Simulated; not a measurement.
## Cd2SeS: the effect of functional

Crystal: Cd2SeS.

```
Cd Se S
1.0
     4.20992    0.00000    0.00000
    -2.10496    3.64590    0.00000
     0.00000    0.00000    6.86482
Cd Se S
2 1 1
Direct
  0.33333 0.66667 0.00964
  0.00000 0.00000 0.49023
  0.33333 0.66667 0.62575
  0.00000 0.00000 0.12238
```

The cell comes from a database or a generator and needn't be the stable form of this composition.

The cell isn't the ideal one: volume scaled by 0.94.

Alike in all runs:

- Program: an electronic-structure code
- Task: single point
- Potentials or basis: all-electron LAPW, scalar-relativistic
- Cutoff: 259 eV (chosen from the basis error)
- Basis error allowed: 0.002 eV/atom
- k mesh: 7 × 7 × 4
- Occupations: fermi-dirac, width 0.05 eV
- Spin: no spin polarisation

```tsv
functional	gap on the mesh (eV)	pressure (GPa)	largest force (eV/Å)
LDA	?	?	?
PBEsol	0.69	0.1	0.06
r2SCAN	1.30	1.7	0.06
```

Task: What does the run with functional LDA give?

Result: gap on the mesh 0.55 eV; pressure -2.0 GPa; largest force 0.05 eV/Å.

Runs at the PBE level aren't shown here.

Wall time of the runs with 4 atoms in the input: PBEsol single point, 58 s; r2SCAN single point, 59 s; LDA single point, 66 s. They ran on 2 threads of Intel Xeon at 2.5 GHz (Skylake/Cascade Lake). This isn't a like-for-like benchmark. The hosts were shared, so the times are rough. The program was a development build.
